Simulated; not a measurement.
**In: a relaxation**

Wanted: a converged relaxation for In, and a check of what comes out.

Computed with an electronic-structure code (DFT, PBEsol, PAW with the program's default frozen-core files, scalar-relativistic; relaxation of cell and atoms, unless a step's input says otherwise).

2 further runs of the same task are left out: 2 that didn't finish.

### Step 1. The structure to begin with

Symmetry: I4/mmm, No. 139, tetragonal system. The conventional cell has a = 3.251 Å, b = 3.251 Å, c = 4.947 Å, α = 90.00°, β = 90.00°, γ = 90.00°. Around In (site symmetry 4/mmm) lie 12 In at 3.25 to 3.38 Å.

As a file:

```cif
data_structure
_symmetry_space_group_name_H-M 'I4/mmm'
_symmetry_Int_Tables_number 139
_cell_length_a 3.2509
_cell_length_b 3.2509
_cell_length_c 4.9474
_cell_angle_alpha 90.000
_cell_angle_beta 90.000
_cell_angle_gamma 90.000
_cell_volume 52.29
loop_
_atom_site_label
_atom_site_type_symbol
_atom_site_symmetry_multiplicity
_atom_site_Wyckoff_symbol
_atom_site_fract_x
_atom_site_fract_y
_atom_site_fract_z
_atom_site_occupancy
In1 In 2 a 0.00000 0.00000 0.00000 1
```

### Step 2. Input and run

input.yaml reads:

```yaml
crystal:
  lattice:
    - [-1.62547, 1.62547, 2.4737]
    - [1.62547, -1.62547, 2.4737]
    - [1.62547, 1.62547, -2.4737]
  atoms:
    - { symbol: In, position: [0.0, 0.0, 0.0] }
kpoints:
  mp_grid: { grid: [26, 26, 26] }
scf:
  occupations: { method: fermi_dirac, width: 0.08 }
  max_iter: 75
hamiltonian:
  xc: pbesol
  pseudopotentials: { kind: paw }
relax:
  f_tol: 0.002
  max_steps: 80
  cell: {}
output:
  forces: true
  stress: true
basis:
  ecutrho_ratio: 1
```

Started as:

```bash
$ dft run input.yaml --threads 1 --pin off --max-ram 2048MiB --backend cpu --events-out ev --progress --plain --runs-dir out
```

**Question.** How will this run end, and is anything wrong with its input?

The run converged and reported no error, with warnings (cutoff below recommended). Its log warns: «basis.ecutrho_ratio = 1 (ecutrho = 420 eV) is below the records' recommended 1680 eV»

The suspect setting: basis.ecutrho_ratio is 1. The grid or cutoff for the density and potential is too coarse for the wavefunction basis: a density holds Fourier components up to twice the waves' wavevector.

Run again and compare: delete basis.ecutrho_ratio (the default then holds).

Cost: of two timed runs behind this, the shorter needed 70 s of wall time and the longer 2.8 min, on one thread of Intel Xeon Platinum 8488C (Sapphire Rapids). For example: PBEsol relaxation, 70 s. The hosts were shared, so the times are rough. The program was a development build.
